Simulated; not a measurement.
ZnIn2O4 — ¹¹³In NMR of the central transition

Cell: a computed structure from the Materials Project (it need not be an observed phase).

```cif
data_ZnIn2O4
_symmetry_space_group_name_H-M 'Fd-3m:1'
_symmetry_Int_Tables_number 227
_cell_length_a 9.0552
_cell_length_b 9.0552
_cell_length_c 9.0552
_cell_angle_alpha 90.000
_cell_angle_beta 90.000
_cell_angle_gamma 90.000
loop_
_atom_site_label
_atom_site_type_symbol
_atom_site_symmetry_multiplicity
_atom_site_Wyckoff_symbol
_atom_site_fract_x
_atom_site_fract_y
_atom_site_fract_z
Zn Zn 8 a 0.7500 0.7500 0.2500
In In 16 d 0.3750 0.3750 0.6250
O O 32 e 0.8811 0.8811 0.3811
```

One atom of each set is listed; the run and its k-mesh use a cell of 14 atoms with edges of 6.40, 6.40, 6.40 Å.

Level of theory: DFT, r2SCAN, plane waves and PAW, scalar-relativistic, 500 eV cutoff, Γ-centred 5×5×5 k-points, Fermi–Dirac smearing 0.02 eV.

¹¹³In has I = 9/2 and Q = 761.0 mb (Pyykkö 2018); at 28.2 T its Larmor frequency is ν₀ = 264.1 MHz (from the bare nuclear moment; shielding lowers the observed one by a per cent or two). Only the quadrupole interaction is simulated: positions count from each site's isotropic chemical shift, and J coupling is left out, as are shift anisotropy and dipolar coupling, which fast spinning averages.

Problem. Simulate the second-order pattern (fast magic-angle spinning, Gaussian broadening 0.2 kHz) of site In (6 O at 2.21 Å).

Solution. The calculation gives C_Q = -20.5 MHz and η = 0.00, so ν_Q = 0.854 MHz and the centre of gravity lies at -8.36 ppm (-2.21 kHz).

```json
{"offset (kHz)": "-5.741", "height": "0"}
{"offset (kHz)": "-5.572", "height": "1"}
{"offset (kHz)": "-5.403", "height": "4"}
{"offset (kHz)": "-5.234", "height": "5"}
{"offset (kHz)": "-5.065", "height": "5"}
{"offset (kHz)": "-4.896", "height": "5"}
{"offset (kHz)": "-4.727", "height": "5"}
{"offset (kHz)": "-4.558", "height": "5"}
{"offset (kHz)": "-4.389", "height": "6"}
{"offset (kHz)": "-4.220", "height": "6"}
{"offset (kHz)": "-4.051", "height": "6"}
{"offset (kHz)": "-3.881", "height": "6"}
{"offset (kHz)": "-3.712", "height": "7"}
{"offset (kHz)": "-3.543", "height": "34"}
{"offset (kHz)": "-3.374", "height": "79"}
{"offset (kHz)": "-3.205", "height": "57"}
{"offset (kHz)": "-3.036", "height": "45"}
{"offset (kHz)": "-2.867", "height": "40"}
{"offset (kHz)": "-2.698", "height": "37"}
{"offset (kHz)": "-2.529", "height": "36"}
{"offset (kHz)": "-2.360", "height": "35"}
{"offset (kHz)": "-2.191", "height": "35"}
{"offset (kHz)": "-2.022", "height": "36"}
{"offset (kHz)": "-1.853", "height": "37"}
{"offset (kHz)": "-1.684", "height": "39"}
{"offset (kHz)": "-1.515", "height": "41"}
{"offset (kHz)": "-1.346", "height": "46"}
{"offset (kHz)": "-1.176", "height": "54"}
{"offset (kHz)": "-1.007", "height": "76"}
{"offset (kHz)": "-0.838", "height": "100"}
{"offset (kHz)": "-0.669", "height": "27"}
{"offset (kHz)": "-0.500", "height": "0"}
```

An axis of threefold or higher order runs through In, so V_zz lies along it and η is zero.

At this cell the r2SCAN pressure is -7 GPa, so with r2SCAN the cell would shrink if it were relaxed. The entry's cell may itself be off. Without spin–orbit coupling (the program notes it for In) the gradients can shift by some per cent, and by up to a factor of two, as the program warns.

Timing: the run behind this (14 atoms in its input) took 36 s on one thread of Intel Xeon Platinum 8259CL (Skylake/Cascade Lake), with a peak memory of 1.1 GiB. The command was `dft run input.yaml --threads 1 --pin off --max-ram 2560MiB --backend cpu --events-out ev --progress --plain --runs-dir out`. The host was shared with other jobs. The program was a development build.
